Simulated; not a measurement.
Input and command of a calculation (plane waves; scalar-relativistic PAW potentials unless the input names others):

```yaml
crystal:
  lattice:
    - [5.9381, 0.0, 0.0]
    - [0.0, 6.6961, 0.0]
    - [0.0, 0.0, 3.2044]
  atoms:
    - { symbol: Sb, position: [0.18045, 0.35889, 0.0] }
    - { symbol: Sb, position: [0.81955, 0.64111, 0.0] }
    - { symbol: Sb, position: [0.68045, 0.14111, 0.5] }
    - { symbol: Sb, position: [0.31955, 0.85889, 0.5] }
    - { symbol: Os, position: [0.0, 0.0, 0.0] }
    - { symbol: Os, position: [0.5, 0.5, 0.5] }
basis:
  ecutwfc: 420
kpoints:
  mp_grid: { grid: [6, 6, 12] }
hamiltonian:
  xc: pbe
  hubbard: { sites: [{ species: Os, l: d, u_eff: 3.0 }], double_counting: amf }
scf:
  occupations: { method: gaussian, width: 0.02 }
output:
  forces: true
  eigenvalues: true
  stress: true
```

```bash
dft run input.yaml --threads 1 --pin off --max-ram 2560MiB --backend cpu --events-out ev --progress --plain --runs-dir out
```

Abridged log:
```
Sb: projections on atomic orbitals take those of the free atom [Kr] 4d10 5s2 5p3, of charge +0.00 (hamiltonian.pseudopotentials.projection_atoms); the dataset's partial waves leave at most 3.6e-6 of an orbital's norm unspanned inside its sphere
Os: projections on atomic orbitals take those of the free atom [Kr 4d10 4f14] 5s2 5p6 5d6 6s2, of charge +0.00 (hamiltonian.pseudopotentials.projection_atoms); the dataset's partial waves leave at most 7.8e-5 of an orbital's norm unspanned inside its sphere
Pseudopotentials: kind: paw
Pseudopotential: Sb, paw, valence charge 15, recommended cutoff 420 eV (normal)
Pseudopotential: Os, paw, valence charge 16, recommended cutoff 420 eV (normal)
Functional definition: PBE
Crystal: 6 atoms, lattice volume = 127.414 Å³
Basis set: ecut = 420 eV, 2507 PW (Γ), exchange–correlation on 80×90×48 points (8 copies of the dense FFT grid, shifted against one another)
Bands: 56, of which v1, the nominal top of the filled ones, is band 46 counted from 1 (45 counted from 0)
Symmetry: 8 space group operations
Space group: Pnnm (ITA 58), of the structure as read, at distance tolerance 5.0e-5 Å
k-points: 112 of 432
Initial density: superposition of atomic densities (chi_scale 0.1, normalization cell, long waves of neutral atoms under a Hubbard term (reshape's long-wave potential 0.00 eV rms, cloud 2.83 Å wide))
Initial wavefunctions: pseudopotential atomic-orbital guess
Functional: x = pbe(κ = 0.804, μ = 0.21951497), c = pbe(β = 0.06672455)
SCF iter   1: F=—  HF=-48707.697667 eV  |F-HF|=—  |Δ(HF+E_count)|=         —  Δρ=4.25e-2  dr2=3.51e0  ethr=3.10e-3  ⟨swp⟩=6.3  Hψ=23395  notcnv=0  defer=2
SCF iter   2: F=—  HF=-48707.384901 eV  |F-HF|=—  |Δ(HF+E_count)|=   3.13e-1  Δρ=2.89e-2  dr2=7.96e-1  ethr=3.10e-3  ⟨swp⟩=2.2  Hψ=8584  notcnv=0  defer=381
SCF iter   3: F=—  HF=-48707.384666 eV  |F-HF|=—  |Δ(HF+E_count)|=   2.35e-4  Δρ=1.38e-2  dr2=2.85e-1  ethr=8.65e-4  ⟨swp⟩=2.3  Hψ=11503  notcnv=0  defer=381
SCF iter   4: F=—  HF=-48707.385126 eV  |F-HF|=—  |Δ(HF+E_count)|=   4.60e-4  Δρ=2.68e-3  dr2=5.98e-3  ethr=3.10e-4  ⟨swp⟩=2.1  Hψ=8123  notcnv=0  defer=381
SCF iter   5: F=—  HF=-48707.386168 eV  |F-HF|=—  |Δ(HF+E_count)|=   1.04e-3  Δρ=3.95e-4  dr2=1.92e-4  ethr=6.50e-6  ⟨swp⟩=2.0  Hψ=7848  notcnv=0  defer=381
SCF iter   6: F=—  HF=-48707.386190 eV  |F-HF|=—  |Δ(HF+E_count)|=   2.18e-5  Δρ=1.00e-4  dr2=1.41e-5  ethr=2.08e-7  ⟨swp⟩=2.0  Hψ=10138  notcnv=0  defer=381
SCF iter   7: F=—  HF=-48707.386196 eV  |F-HF|=—  |Δ(HF+E_count)|=   6.05e-6  Δρ=2.23e-5  dr2=5.72e-7  ethr=1.54e-8  ⟨swp⟩=2.0  Hψ=8088  notcnv=0  defer=381
SCF iter   8: F=-48707.386196 eV  HF=-48707.386196 eV  |F-HF|=9.12e-9  |Δ(HF+E_count)|=   2.51e-7  Δρ=4.74e-6  dr2=2.40e-8  ethr=1.09e-10  ⟨swp⟩=11.7  Hψ=27410  notcnv=0
SCF 1 converged in 8 iterations: F = -48707.386196 eV  dr2 = 2.40e-8
SCF converged after 8 iterations
Free energy (F): -48707.386196 eV
Harris-Foulkes:  -48707.386196 eV  (|F-HF|=9.12e-9)
Internal energy: -48707.386196 eV  (E = F + TS)
E sigma→0 (E₀):  -48707.386196 eV
Fermi energy:    15.271224 eV
DFT+U double counting: amf (around mean field; hamiltonian.hubbard.double_counting)
--- Forces (eV/Å), atoms counted from 1 ---
  atom   1  Sb    -0.10420440     0.01847487     0.00000000
  atom   2  Sb     0.10420440    -0.01847487     0.00000000
  atom   3  Sb    -0.10420440    -0.01847487     0.00000000
  atom   4  Sb     0.10420440     0.01847487     0.00000000
  atom   5  Os     0.00000000     0.00000000     0.00000000
  atom   6  Os     0.00000000     0.00000000     0.00000000
--- Stress (GPa, compression-positive) ---
        6.246796       0.000000       0.000000
        0.000000       6.538168       0.000000
        0.000000       0.000000       5.589439
  P = ⅓ Tr σ = 6.1248 GPa (61.248 kbar)
Occupation matrices written to <dir>
```

Apart from outputs and empty bands, the input differs from a reference run on usual settings in hamiltonian.hubbard: not typed → {"sites": [{"species": "Os", "l": "d", "u_eff": 3.0}], "double_counting": "amf"}. The reference, at the same geometry (not necessarily relaxed), gave pressure 5.42 GPa, largest force 0.144 eV/Å, gap on the mesh 0.35 eV. This run converged in 8 SCF iterations (reference: 6) with an energy at zero smearing 79.50 meV/atom below the reference's (the Hamiltonian itself differs), pressure 6.12 GPa, largest force 0.106 eV/Å, gap on the mesh 0.53 eV.

It took 58 s on 1 thread of Arm Neoverse V1, on a shared host, peak memory 1.2 GiB.